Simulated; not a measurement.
Settings and field gradients in SnS with Se replacing S

Cell: a supercell of SnS (rock salt type, Fm-3m) built from an entry of the Crystallography Open Database (COD), with all atoms left at the host's positions.

```cif
data_Sn27SeS26
_symmetry_space_group_name_H-M 'Fm-3m'
_symmetry_Int_Tables_number 225
_cell_length_a 17.4000
_cell_length_b 17.4000
_cell_length_c 17.4000
_cell_angle_alpha 90.000
_cell_angle_beta 90.000
_cell_angle_gamma 90.000
loop_
_atom_site_label
_atom_site_type_symbol
_atom_site_symmetry_multiplicity
_atom_site_Wyckoff_symbol
_atom_site_fract_x
_atom_site_fract_y
_atom_site_fract_z
Sn1 Sn 32 f 0.1667 0.1667 0.1667
Sn3 Sn 24 e 0.5000 0.5000 0.1667
Sn5 Sn 48 i 0.5000 0.3333 0.3333
Sn14 Sn 4 b 0.5000 0.5000 0.5000
Se Se 4 a 0.0000 0.0000 0.0000
S29 S 48 h 0.1667 0.1667 0.0000
S32 S 32 f 0.3333 0.1667 0.1667
S42 S 24 e 0.5000 0.5000 0.3333
```

One atom of each set is listed; the run and its k-mesh use a cell of 54 atoms with edges of 12.30, 12.30, 12.30 Å.

Reference run. Level of theory: DFT, PBE, plane waves and PAW, scalar-relativistic, 420 eV cutoff, Γ-centred 2×2×2 k-points, Fermi–Dirac smearing 0.01 eV.

It gives V_zz (10²¹ V/m²) Sn3 -2.01 (η 0.00), among others. Each of these runs changes the input as listed (caps on SCF iterations aside):

A. scf.mixing: not typed → {algorithm: anderson, beta: 0.005, ndim: 1} [at most 50 SCF iterations]
B. scf.occupations: {method: fermi_dirac, width: 0.01} → {method: fermi_dirac, width: 2.0}

Task: Which of these changes matter for the gradients?

Result: 

```
run  Sn3 V_zz (η)  largest change of a gradient tensor, all atoms           note
  A             –                                               –  not converged
  B  -0.78 (0.00)                                            1.23      converged
```

Run B moves a gradient tensor by up to 1.23, on Sn3 (V_zz from -2.01 to -0.78). Run A holds mixing far too weak. Run B holds a smearing of electronvolts, so its numbers aren't properties of the crystal.

On the reference run: The defect repeats with the cell of 54 atoms, so it feels its images: sites between two images don't show the values beside a lone defect, and zeros or small values of η there can come from the images' arrangement. Without spin–orbit coupling (the program notes it for Sn) the gradients can shift by some per cent, and by up to a factor of two, as the program warns. With a gap of 0.6 eV on this mesh, small gradients can still move by 0.1 × 10²¹ V/m² or more as the k-mesh gets denser. The neighbours have not yet relaxed around the defect (largest force 0.35 eV/Å), so a real crystal will differ.

Cost: 3 timed runs behind this (inputs of 54 atoms; 1 unconverged or failed) lasted 25 to 78 s of wall time each, on 4 threads of Intel Xeon 6975P-C (Granite Rapids). Launch command: `dft run input.yaml --threads 4 --pin off --max-ram 8192MiB --backend cpu --events-out ev --progress --plain --runs-dir out`. The machines were shared, and the program was a development build.
